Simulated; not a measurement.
# MoSe2: relaxation, part 3 of 3

Aim: relax MoSe2.

DFT PBE+D3(BJ), scalar-relativistic, plane waves, PAW. Earlier steps stand in the parts before.

### Step 4. A further run, with the input changed

Contents of input.yaml:

```yaml
crystal:
  lattice:
    - [3.2768900086, 0.0, 0.0]
    - [-1.6384450043, 2.8378699929, 0.0]
    - [0.0, 0.0, 12.7354310063]
  atoms:
    - { symbol: Mo, position: [0.6666666667, 0.3333333333, 0.2499603559] }
    - { symbol: Mo, position: [0.3333333333, 0.6666666667, 0.7500396441] }
    - { symbol: Se, position: [0.3333333333, 0.6666666667, 0.381402346] }
    - { symbol: Se, position: [0.6666666667, 0.3333333333, 0.8814817109] }
    - { symbol: Se, position: [0.3333333333, 0.6666666667, 0.1185182891] }
    - { symbol: Se, position: [0.6666666667, 0.3333333333, 0.618597654] }
basis:
  ecutwfc: 420
kpoints:
  mp_grid: { grid: [9, 9, 2] }
hamiltonian:
  xc: pbe
  pseudopotentials: { kind: paw, paw: { folder: soft_1 } }
  dispersion: d3bj
  hubbard: { sites: [{ species: Mo, l: d, u_eff: -5.0 }] }
scf:
  occupations: { method: gaussian, width: 0.02 }
  max_iter: 75
output:
  forces: true
  eigenvalues: true
  stress: true
```

Command:

```sh
dft run input.yaml --threads 2 --pin off --max-ram 6144MiB --backend cpu --events-out ev --progress --plain --runs-dir out
```

Log, cut to the lines that bear on the results:

```text
Warning: RAYON_NUM_THREADS=2 ignored (pool sized by the plan → 2); use --threads N
Mo: projections on atomic orbitals take those of the free atom [Ar 3d10] 4s2 4p6 4d5 5s1, of charge +0.00 (hamiltonian.pseudopotentials.projection_atoms); the dataset's partial waves leave at most 6.0e-6 of an orbital's norm unspanned inside its sphere
[...]
  atom   3  Se    -0.00000000     0.00000000     0.03708178
  atom   4  Se     0.00000000    -0.00000000     0.03607040
  atom   5  Se     0.00000000     0.00000000    -0.03607040
  atom   6  Se    -0.00000000    -0.00000000    -0.03708178
[...]
--- Stress (GPa, compression-positive) ---
        0.271885       0.000000       0.000000
        0.000000       0.271885       0.000000
        0.000000       0.000000       0.389336
  P = ⅓ Tr σ = 0.3110 GPa (3.110 kbar)
--- Band table (eV; the first three rows and the last of 24) ---
[...]
Occupation matrices written to <dir>
```

Wall time 13 s (2 threads of Arm Neoverse N1, shared host); peak memory 0.52 GiB.

### Step 5. A look at that input

This run ends as converged. That alone doesn't make the input a sound one.

Look at the input: hamiltonian.hubbard.sites is [{species: Mo, l: d, u_eff: -5.0}]. The Hubbard parameter is far from any physical value.

To undo it: delete hamiltonian.hubbard.sites.

```csv
run,ending,energy change,pressure (GPa),gap (eV),force (eV/Å),cycles,time
step 3,converged,0,0.0,0.85,0.00,-,10 min
altered,converged,-2.07 eV/atom (U changed: no physical gain or loss),0.3,0.80,0.04,11,13 s
```

Changing the Hubbard U moves the energy by -2.07 eV/atom, and the pressure goes from 0.0 to 0.3 GPa, the gap on the mesh goes from 0.85 to 0.80 eV and the largest force goes from 0.00 to 0.04 eV/Å. The U term adds an energy of its own, so the shift says nothing about which run is better.

### Step 6. Second relaxation

Contents of input.yaml:

```yaml
crystal:
  lattice:
    - [3.2768900086, 0.0, 0.0]
    - [-1.6384450043, 2.8378699929, 0.0]
    - [0.0, 0.0, 12.7354310063]
  atoms:
    - { symbol: Mo, position: [0.6666666667, 0.3333333333, 0.2499603559] }
    - { symbol: Mo, position: [0.3333333333, 0.6666666667, 0.7500396441] }
    - { symbol: Se, position: [0.3333333333, 0.6666666667, 0.381402346] }
    - { symbol: Se, position: [0.6666666667, 0.3333333333, 0.8814817109] }
    - { symbol: Se, position: [0.3333333333, 0.6666666667, 0.1185182891] }
    - { symbol: Se, position: [0.6666666667, 0.3333333333, 0.618597654] }
basis:
  ecutwfc: 420
kpoints:
  mp_grid: { grid: [9, 9, 2] }
hamiltonian:
  xc: pbe
  pseudopotentials: { kind: paw, paw: { folder: soft_1 } }
  dispersion: d3bj
scf:
  occupations: { method: gaussian, width: 0.02 }
output:
  forces: true
  stress: true
  eigenvalues: true
relax:
  adjacent_minimum: "off"
  f_tol: 0.005
  max_steps: 80
  cell: { stress_tol: 0.05 }
```

Command:

```sh
dft run input.yaml --threads 2 --pin off --max-ram 6144MiB --backend cpu --events-out ev --progress --plain --runs-dir out
```

Log:

```text
Warning: RAYON_NUM_THREADS=2 ignored (pool sized by the plan → 2); use --threads N
Engine: dft, aarch64-unknown-linux-gnu
Pseudopotentials: kind: paw
Pseudopotential: Mo, paw, valence charge 14, recommended cutoff 420 eV (normal), <dir>
Pseudopotential: Se, paw, valence charge 16, recommended cutoff 420 eV (normal), <dir>
Functional definition: PBE
  parameter kappa = 0.804
  parameter beta = 0.06672455060314922
  exchange = pbe_x(kappa = kappa, mu = beta*pi^2/3)
  correlation = pbe_c(beta = beta)
Crystal: 6 atoms, lattice volume = 118.432 Å³
Basis set: ecut = 420 eV, 2347 PW (Γ), exchange–correlation on 48×48×180 points (8 copies of the dense FFT grid, shifted against one another)
Bands: 56, of which v1, the nominal top of the filled ones, is band 46 counted from 1 (45 counted from 0)
Symmetry: 12 space group operations
Space group: P-3m1 (ITA 164), of the structure as read, at distance tolerance 4.9e-5 Å
k-points: 24 of 162
Non-local potential: Mo, projectors of the file, l = 0: 3, l = 1: 2, l = 2: 2, l = 3: 1
Non-local potential: Se, projectors of the file, l = 0: 2, l = 1: 2, l = 2: 3, l = 3: 1
PAW form: soft (Blöchl's): semilocal exchange-correlation on the pseudo side does not see the compensation charge
PAW one-centre angular grid: Mo, 590 points (default); XC on 64 Gauss nodes
PAW one-centre angular grid: Se, 590 points (default); XC on 64 Gauss nodes
Initial density: superposition of atomic densities (chi_scale 0.1, normalization cell, long waves kept (reshape's long-wave potential 0.08 eV rms))
Initial wavefunctions: pseudopotential atomic-orbital guess
Functional: x = pbe(κ = 0.804, μ = 0.2195149727645171), c = pbe(β = 0.06672455060314922)
SCF iter   1: F=—  HF=-31796.688674 eV  |F-HF|=—  |Δ(HF+E_count)|=         —  Δρ=4.23e-2  dr2=5.70e0  ethr=3.10e-3  ⟨swp⟩=6.5  Hψ=4819  notcnv=0
preconditioner: auto → Resta (q_TF=auto, 2.616 Å⁻¹)  ε∞=6.5  [insulator: Δε(μ)=0.722 eV  Ē_g=8.733 eV  σ=0.020 eV  W_gap=1.00  n_scr=40 (ndim 8)  ℏωp=20.5 eV  f_vac=0.012  D(μ)=0.00/eV (n_scr^D=0)  ε∞_Penn≈6.5]
SCF iter   2: F=—  HF=-31795.699075 eV  |F-HF|=—  |Δ(HF+E_count)|=   9.90e-1  Δρ=2.69e-2  dr2=1.47e0  ethr=3.10e-3  ⟨swp⟩=2.0  Hψ=1862  notcnv=0  defer=47
SCF iter   3: F=—  HF=-31795.374905 eV  |F-HF|=—  |Δ(HF+E_count)|=   3.24e-1  Δρ=1.44e-2  dr2=7.50e-1  ethr=1.60e-3  ⟨swp⟩=2.4  Hψ=2083  notcnv=0  defer=48
SCF iter   4: F=—  HF=-31795.282191 eV  |F-HF|=—  |Δ(HF+E_count)|=   9.27e-2  Δρ=3.69e-3  dr2=1.90e-2  ethr=8.15e-4  ⟨swp⟩=2.0  Hψ=1715  notcnv=0  defer=48
SCF iter   5: F=—  HF=-31795.283749 eV  |F-HF|=—  |Δ(HF+E_count)|=   1.56e-3  Δρ=8.73e-4  dr2=2.63e-3  ethr=2.07e-5  ⟨swp⟩=2.1  Hψ=2421  notcnv=0  defer=48
SCF iter   6: F=—  HF=-31795.284307 eV  |F-HF|=—  |Δ(HF+E_count)|=   5.58e-4  Δρ=3.79e-4  dr2=2.04e-4  ethr=2.85e-6  ⟨swp⟩=2.0  Hψ=2521  notcnv=0  defer=48
SCF iter   7: F=—  HF=-31795.284314 eV  |F-HF|=—  |Δ(HF+E_count)|=   6.69e-6  Δρ=1.50e-4  dr2=5.81e-5  ethr=2.22e-7  ⟨swp⟩=2.0  Hψ=2352  notcnv=0  defer=48
SCF iter   8: F=—  HF=-31795.284322 eV  |F-HF|=—  |Δ(HF+E_count)|=   8.38e-6  Δρ=5.52e-5  dr2=2.99e-6  ethr=6.32e-8  ⟨swp⟩=2.0  Hψ=1676  notcnv=0  defer=48
SCF iter   9: F=—  HF=-31795.284329 eV  |F-HF|=—  |Δ(HF+E_count)|=   6.57e-6  Δρ=1.87e-5  dr2=2.96e-6  ethr=3.25e-9  ⟨swp⟩=2.1  Hψ=1729  notcnv=0  defer=48
SCF iter  10: F=—  HF=-31795.284329 eV  |F-HF|=—  |Δ(HF+E_count)|=   7.03e-8  Δρ=7.07e-6  dr2=1.44e-7  ethr=3.22e-9  ⟨swp⟩=2.0  Hψ=1452  notcnv=0  defer=48
SCF iter  11: F=-31795.284329 eV  HF=-31795.284329 eV  |F-HF|=9.18e-9  |Δ(HF+E_count)|=   8.32e-8  Δρ=3.60e-6  dr2=9.99e-9  ethr=1.09e-10  ⟨swp⟩=11.0  Hψ=5480  notcnv=0
SCF 1 converged in 11 iterations: F = -31795.284329 eV  dr2 = 9.99e-9
relax step   1: F+E_penalty+E_count = -31795.28432879 eV  Δ(F+E_penalty+E_count) = +0.000e0 eV  max|allowed force component| = 1.439e-3 eV/Å  Δτ_max = 0.0000 Å  P = -0.006 GPa  Ω = 118.432 Å³  (11 SCF iters, dr2 threshold 1.00e-7 eV, accepted)
Initial density: handed on by an earlier stage of this run
Initial wavefunctions: pseudopotential atomic-orbital guess (no wavefunctions were taken with the density)
iter 1 solved again at ethr=9.50e-8 eV; its pass at ethr=3.10e-3 eV (dr2=8.74e-5 eV) is discarded
SCF iter   1: F=—  HF=-31795.284349 eV  |F-HF|=—  |Δ(HF+E_count)|=         —  Δρ=3.52e-6  dr2=1.02e-8  ethr=9.50e-8  ⟨swp⟩=3.8  Hψ=8587  notcnv=0
eigensolver tolerance schedule: the retry pair's looser diagonalisation over-reported the residual by 8593.61 of it (diagonalisation noise at 0.36 of the residual, at the tolerance the schedule requests for it); recorded, not acted on — ethr = c·dr2/N_el stays at c = 1.0e-1
preconditioner: auto → Resta (q_TF=auto, 2.616 Å⁻¹)  ε∞=6.6  [insulator: Δε(μ)=0.853 eV  Ē_g=8.640 eV  σ=0.020 eV  W_gap=1.00  n_scr=40 (ndim 8)  ℏωp=20.5 eV  f_vac=0.029  D(μ)=0.00/eV (n_scr^D=0)  ε∞_Penn≈6.6]
SCF iter   2: F=—  HF=-31795.284329 eV  |F-HF|=—  |Δ(HF+E_count)|=   2.06e-5  Δρ=2.44e-6  dr2=4.77e-9  ethr=1.10e-11  ⟨swp⟩=3.0  Hψ=3110  notcnv=0
SCF iter   3: F=—  HF=-31795.284329 eV  |F-HF|=—  |Δ(HF+E_count)|=   4.70e-9  Δρ=8.49e-7  dr2=1.42e-9  ethr=5.18e-12  ⟨swp⟩=2.0  Hψ=1766  notcnv=0
SCF iter   4: F=—  HF=-31795.284329 eV  |F-HF|=—  |Δ(HF+E_count)|=   1.01e-9  Δρ=4.84e-7  dr2=3.86e-10  ethr=1.55e-12  ⟨swp⟩=2.0  Hψ=1759  notcnv=0
SCF iter   5: F=—  HF=-31795.284329 eV  |F-HF|=—  |Δ(HF+E_count)|=  7.28e-12  Δρ=2.22e-7  dr2=1.51e-10  ethr=1.00e-12  ⟨swp⟩=2.3  Hψ=2274  notcnv=0
SCF iter   6: F=-31795.284329 eV  HF=-31795.284329 eV  |F-HF|=2.18e-11  |Δ(HF+E_count)|=  3.64e-11  Δρ=1.05e-7  dr2=4.62e-11  ethr=1.00e-12  ⟨swp⟩=4.5  Hψ=4733  notcnv=0
SCF 2 converged in 6 iterations: F = -31795.284329 eV  dr2 = 4.62e-11
relax step   2: F+E_penalty+E_count = -31795.28432879 eV  Δ(F+E_penalty+E_count) = -3.227e-9 eV  max|allowed force component| = 1.406e-3 eV/Å  Δτ_max = 0.0000 Å  P = -0.006 GPa  Ω = 118.432 Å³  stress off target by 1.40e-2 GPa  SCF on the basis re-selected at this cell (its energy is not comparable with the rows above)  (6 SCF iters)
basis re-selected at this cell: Δ(F+E_penalty+E_count) = -3.227e-9 eV, ΔP = -0.000 GPa vs the last step (what re-selecting the basis moved, of the pressure what is left beyond the Pulay correction that the steps carried, after the strain that the cell walked since its last selection, with what the two solves' SCF thresholds leave and, on support functions, any second-order correction that the steps lacked; it is no measure of the basis error at this ecutwfc). This SCF's stress stands 1.40e-2 GPa from its target on what of the cell is left free (relax.cell.stress_tol is 5.00e-2 GPa) and its largest allowed force component is 1.41e-3 eV/Å (relax.f_tol is 5.00e-3 eV/Å): within both
SCF converged after 6 iterations
Free energy (F): -31795.284329 eV
Harris-Foulkes:  -31795.284329 eV  (|F-HF|=2.18e-11)
Internal energy: -31795.284329 eV  (E = F + TS)
E sigma→0 (E₀):  -31795.284329 eV
Fermi energy:    12.923033 eV
--- Per-component energies (eV) ---
  E_band       = -1625.222883
  E_kinetic    = 1290.688782
  E_local      = -12334.628408  (includes V_loc(G=0)·N_el)
  E_nonlocal   = -1119.743696
  E_hartree    = 6207.029819
  E_xc         = -695.309861
  E_vxc        = -804.366706  (∫ρ·V_xc dr)
  E_paw        = -14943.735147  (= ΣΔE_a)
  E_vpaw       = -1071.231169  (= ΣTr[D̂ρ^β])
  E_aug_tail   = -0.001460  (compensation charges beyond the density's cutoff)
  E_ewald      = -10196.709132
  E_disp       = -2.875227  (pairwise vdW)
  E_smearing   = -0.000000  (= −TS)
  E_closure    = -0.000000  (closes the sum)
  Σ components = -31795.284329   (vs F -31795.284329, Δ=0.00e0)
--- Forces (eV/Å), atoms counted from 1 ---
  atom   1  Mo     0.00000000    -0.00000000     0.00025308
  atom   2  Mo    -0.00000000     0.00000000    -0.00025308
  atom   3  Se     0.00000000     0.00000000     0.00140556
  atom   4  Se    -0.00000000    -0.00000000     0.00042015
  atom   5  Se     0.00000000     0.00000000    -0.00042015
  atom   6  Se     0.00000000    -0.00000000    -0.00140556
  max |Σ_I F_I| component: 1.16e-18 eV/Å
--- Stress (GPa, compression-positive) ---
       -0.002058      -0.000000       0.000000
        0.000000      -0.002058       0.000000
        0.000000       0.000000      -0.013957
  P = ⅓ Tr σ = -0.0060 GPa (-0.060 kbar)
--- Band table (eV; the first three rows and the last of 24) ---
  k-point 0: bands = ["-48.7000", "-48.7000", "-35.3200", "-35.3200", "-35.3200", "-35.3200", "-35.3197", "-35.3197", "-35.3196", "-35.3196", "-35.2848", "-35.2848", "-35.2843", "-35.2843", "-35.2838", "-35.2838", "-35.2834", "-35.2834", "-35.2711", "-35.2708", "-35.2691", "-35.2687", "-22.8642", "-22.8642", "-22.6622", "-22.6622", "-22.6622", "-22.6622", "-2.4401", "-2.0699", "-1.5322", "-0.9873", "5.8992", "7.2080", "8.9389", "9.9787", "9.9787", "9.9995", "9.9995", "10.9585", "10.9585", "11.0200", "11.0200", "11.3087", "11.8102", "12.4969", "14.9646", "14.9646", "15.0528", "15.0528", "15.1061", "15.1061", "15.3590", "15.3590", "17.8652", "18.3708"]
  k-point 1: bands = ["-48.7000", "-48.7000", "-35.3200", "-35.3200", "-35.3200", "-35.3200", "-35.3197", "-35.3197", "-35.3196", "-35.3196", "-35.2846", "-35.2846", "-35.2846", "-35.2846", "-35.2836", "-35.2836", "-35.2835", "-35.2835", "-35.2710", "-35.2709", "-35.2689", "-35.2689", "-22.8642", "-22.8642", "-22.6622", "-22.6622", "-22.6622", "-22.6622", "-2.3007", "-2.2998", "-1.2177", "-1.2168", "6.4084", "6.4100", "9.9888", "9.9888", "9.9889", "9.9889", "10.0767", "10.0783", "10.9893", "10.9893", "10.9894", "10.9894", "12.3324", "12.3341", "14.9816", "14.9816", "14.9819", "14.9819", "15.2587", "15.2587", "15.2591", "15.2591", "18.1574", "18.1574"]
  k-point 2: bands = ["-48.6971", "-48.6971", "-35.3199", "-35.3199", "-35.3197", "-35.3197", "-35.3195", "-35.3194", "-35.3191", "-35.3191", "-35.2849", "-35.2848", "-35.2844", "-35.2844", "-35.2841", "-35.2839", "-35.2837", "-35.2834", "-35.2709", "-35.2705", "-35.2688", "-35.2685", "-22.8571", "-22.8570", "-22.6951", "-22.6951", "-22.6697", "-22.6697", "-2.2654", "-1.9002", "-1.4241", "-0.9025", "6.1108", "7.4143", "8.7548", "9.5307", "9.5801", "10.1431", "10.1784", "10.3210", "10.6782", "10.7532", "10.9773", "11.3496", "11.9262", "12.1837", "14.5757", "14.6226", "14.7302", "14.8120", "14.8290", "15.1345", "15.1632", "15.3393", "18.7395", "19.1822"]
  k-point 23: bands = ["-48.6720", "-48.6720", "-35.3179", "-35.3179", "-35.3171", "-35.3170", "-35.3169", "-35.3168", "-35.3167", "-35.3167", "-35.2863", "-35.2863", "-35.2855", "-35.2855", "-35.2848", "-35.2847", "-35.2842", "-35.2842", "-35.2686", "-35.2686", "-35.2663", "-35.2663", "-22.8704", "-22.8704", "-22.8365", "-22.8365", "-22.7953", "-22.7953", "-0.1298", "-0.1298", "-0.0700", "-0.0700", "6.9290", "6.9295", "7.4007", "7.4007", "8.0372", "8.0378", "8.3002", "8.3002", "9.3517", "9.3517", "9.8677", "9.8677", "12.0649", "12.0652", "13.6736", "13.6736", "14.5520", "14.5534", "15.2085", "15.2085", "16.4211", "16.4211", "18.8103", "18.8114"]
--- Relaxed structure (1 steps of the walk, 1 accepted, 1 SCFs on fresh bases) ---
  F+E_penalty+E_count = -31795.28432879 eV   max|allowed force component| = 1.406e-3 eV/Å   (the final SCF, on the basis selected at the relaxed cell)
  cell:  # Å, volume = 118.4317 Å³
    - [3.2768900086259767, 0.0, 0.0]
    - [-1.6384450043129883, 2.8378699928775037, 0.0]
    - [0.0, 0.0, 12.7354310063]
  atoms:
    - { symbol: Mo, position: [0.6666666666666666, 0.3333333333333333, 0.24996035590000001] }
    - { symbol: Mo, position: [0.3333333333333333, 0.6666666666666666, 0.7500396441000001] }
    - { symbol: Se, position: [0.3333333333333333, 0.6666666666666666, 0.381402346] }
    - { symbol: Se, position: [0.6666666666666666, 0.3333333333333333, 0.8814817109] }
    - { symbol: Se, position: [0.3333333333333333, 0.6666666666666666, 0.11851828910000001] }
    - { symbol: Se, position: [0.6666666666666666, 0.3333333333333333, 0.618597654] }
```

Wall time 21 s (2 threads of Arm Neoverse N1, shared host); peak memory 0.47 GiB.

Step by step:

| step | E - E(step 1) (eV/cell) | largest force component (eV/Å) | pressure (GPa) | volume (Å³) |
| --- | --- | --- | --- | --- |
| 1 | 0.0000 | 0.0014 | -0.01 | 118.43 |
| 2 | 0.0000 | 0.0014 | -0.01 | 118.43 |

Step 1 is the start. Step 2 repeats the geometry before it on a plane-wave basis chosen anew for that cell, so its energy need not be comparable with the rows above.

|  | before | after | change |
| --- | --- | --- | --- |
| a (Å) | 3.277 | 3.277 | 0.0 % |
| b (Å) | 3.277 | 3.277 | 0.0 % |
| c (Å) | 12.735 | 12.735 | 0.0 % |
| volume (Å³/atom) | 19.74 | 19.74 | 0.0 % |
| shortest distance (Å) | 2.526 | 2.526 | 0.0 % |
| space group (0.01 Å) | P6_3/mmc | P6_3/mmc | same |

### Step 7. Changed: symmetry.detect false, ecutwfc left out

Edit input.yaml of step 6 so:

```diff
@@ -12,4 +12,3 @@
     - { symbol: Se, position: [0.6666666667, 0.3333333333, 0.618597654] }
-basis:
-  ecutwfc: 420
+  symmetry: { detect: false }
 kpoints:
@@ -24,8 +23,3 @@
   forces: true
+  eigenvalues: true
   stress: true
-  eigenvalues: true
-relax:
-  adjacent_minimum: "off"
-  f_tol: 0.005
-  max_steps: 80
-  cell: { stress_tol: 0.05 }
```

Command:

```sh
dft run input.yaml --threads 2 --pin off --max-ram 6144MiB --backend cpu --events-out ev --progress --plain --runs-dir out
```

Log, cut to the lines that bear on the results:

```text
Warning: RAYON_NUM_THREADS=2 ignored (pool sized by the plan → 2); use --threads N
[...]
Pseudopotentials: kind: paw
Pseudopotential: Mo, paw, valence charge 14, recommended cutoff 420 eV (normal), <dir>
Pseudopotential: Se, paw, valence charge 16, recommended cutoff 420 eV (normal), <dir>
Functional definition: PBE
[...]
Crystal: 6 atoms, lattice volume = 118.432 Å³
[...]
  atom   3  Se     0.00000000     0.00000001     0.00146752
  atom   4  Se    -0.00000000    -0.00000000     0.00043232
  atom   5  Se     0.00000000     0.00000000    -0.00045725
  atom   6  Se     0.00000001     0.00000001    -0.00144437
[...]
--- Stress (GPa, compression-positive) ---
       -0.002041      -0.000000       0.000000
       -0.000000      -0.002042       0.000000
        0.000000       0.000000      -0.013901
  P = ⅓ Tr σ = -0.0060 GPa (-0.060 kbar)
--- Band table (eV; the first three rows and the last of 82) ---
[...]
```

Run time: 52 s. Hardware: 2 threads of Arm Neoverse N1, shared host; peak memory 0.63 GiB.

```csv
run,ending,energy change,pressure (GPa),gap (eV),force (eV/Å),cycles,time
step 6,converged,0,0.0,0.85,0.00,-,21 s
variant,converged,0.0 meV/atom,0.0,0.85,0.00,10,52 s
```

Same state: the changed use of symmetry leaves the energy within 0.5 meV/atom.

### Step 8. What came out

What follows sums up all 3 parts. Changes of volume or cell count from the first structure of part 1.

| quantity | value |
| --- | --- |
| relaxed cell | a = 3.277 Å, b = 3.277 Å, c = 12.735 Å, α = 90.00°, β = 90.00°, γ = 120.00° |
| space group (0.01 Å) | P6_3/mmc (No. 194) |
| volume | 19.74 Å³/atom |
| gap on the mesh | 0.85 eV |
| step 4, run with hubbard.sites [{species: Mo, l: d, u_eff: -5.0}] (against step 3) | converged, 11 SCF cycles; not a sound result |
| step 7, run with symmetry.detect false, ecutwfc left out (against step 6) | 0.0 meV/atom |

In words: The volume changed by -46 %, so the start was far from this level's equilibrium or the structure changed its character. The shape changed too: the edges of the input's cell moved by -1.3, -1.3, -44.4 %.
